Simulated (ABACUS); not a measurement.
# YSe under changes of volume

One of the cells (23.186 Å³/atom); the others are scaled copies at fixed shape and fractional positions:

```
Y Se
1.0
     0.00000    2.85150    2.85150
     2.85150    0.00000    2.85150
     2.85150    2.85150    0.00000
Y Se
1 1
Cartesian
  2.8515 2.8515 2.8515
  0.0000 0.0000 0.0000
```

```yaml
Program: ABACUS 3.10.1
Functional: PBE
Potentials_or_basis: PseudoDojo NC SR 0.4.1 PBE standard
Cutoff: 1361 eV
Density_cutoff: 5442 eV
Basis: TZDP LCAO (the cutoffs set its grid)
k_mesh: 8 × 8 × 8
Occupations: fermi-dirac, width 0.05 eV
Spin: no spin polarisation
```

```tsv
volume (Å³/atom)	energy over the lowest point (meV/atom)	pressure (GPa)
21.795	64.38	9.8
22.258	39.46	7.4
22.722	?	?
23.186	9.06	3.3
23.649	2.17	1.5
24.113	0.00	-0.1
24.577	2.36	-1.5
```

Problem. What does the run at 22.722 Å³/atom give?

Solution. Energy over the lowest point 21.26 meV/atom; pressure 5.2 GPa.

Worked out: A Birch-Murnaghan fit of order 3 (a polynomial in V^(-2/3)) to the other rows has its minimum at 24.09 Å³/atom with B0 = V·E''(V) = 78 GPa and B' = 4.6. It gives 21.27 meV/atom at 22.722 Å³/atom, against the run's 21.26, and -dE/dV = 5.2 GPa, against 5.2.

Energies are extrapolated to zero smearing.

Caveats: the atomic orbitals were generated for these runs and aren't a published set; the basis of atomic orbitals isn't converged, which shifts pressures, moduli and gaps.

Timing: 7 timed runs behind this (PBE equation of state; inputs of 2 atoms) took 9.3 to 12 s of wall time each (median 11 s), on 4 MPI ranks of AMD EPYC 7B13 (Zen 3). Launch command: `OMP_NUM_THREADS=1 mpirun -np 4 abacus > log`. The hosts were shared with other jobs, which can slow a run.
